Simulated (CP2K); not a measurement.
The system is NbC (Niobocarbide).

```
Nb C
1.0
     3.16013    0.00000    0.00000
     1.58007    2.73675    0.00000
     1.58007    0.91225    2.58024
Nb C
1 1
Direct
  0.00000 0.00000 0.00000
  0.50000 0.50000 0.50000
```

Base run:

```yaml
Program: CP2K 2026.2
Functional: LDA
Potentials_or_basis: POTENTIAL_UZH Nb GTH-PBE-q13, C GTH-PBE-q4; TZVP-MOLOPT-PBE-GTH basis
Density_cutoff: 9184 eV
k_mesh: 10 × 10 × 10
Occupations: fermi-dirac, width 0.05 eV
Spin: no spin polarisation
```

Its results: band gap on the k mesh none (metal or under the smearing width); pressure -3.0 GPa.

Question: The run is repeated on the same cell with these changes: functional from LDA to revPBE. What comes out?

Answer: Band gap on the k mesh none (metal or under the smearing width); pressure 7.7 GPa.

revPBE binds less tightly than LDA, so the same cell stands under more pressure.

Caveats: the potentials were made for another functional, which shifts forces and pressure; the basis of atomic orbitals isn't converged, which shifts pressures, moduli and gaps.

Wall time of the runs with 2 atoms in the input: LDA single point, 71 s; revPBE single point, 73 s. They ran on one thread of Intel Xeon 6975P-C (Granite Rapids). Launch command: `OMP_NUM_THREADS=1 cp2k.psmp -i nbc_scf.inp -o nbc_scf.out`. This isn't a like-for-like benchmark. The hosts were shared, so the times are rough.
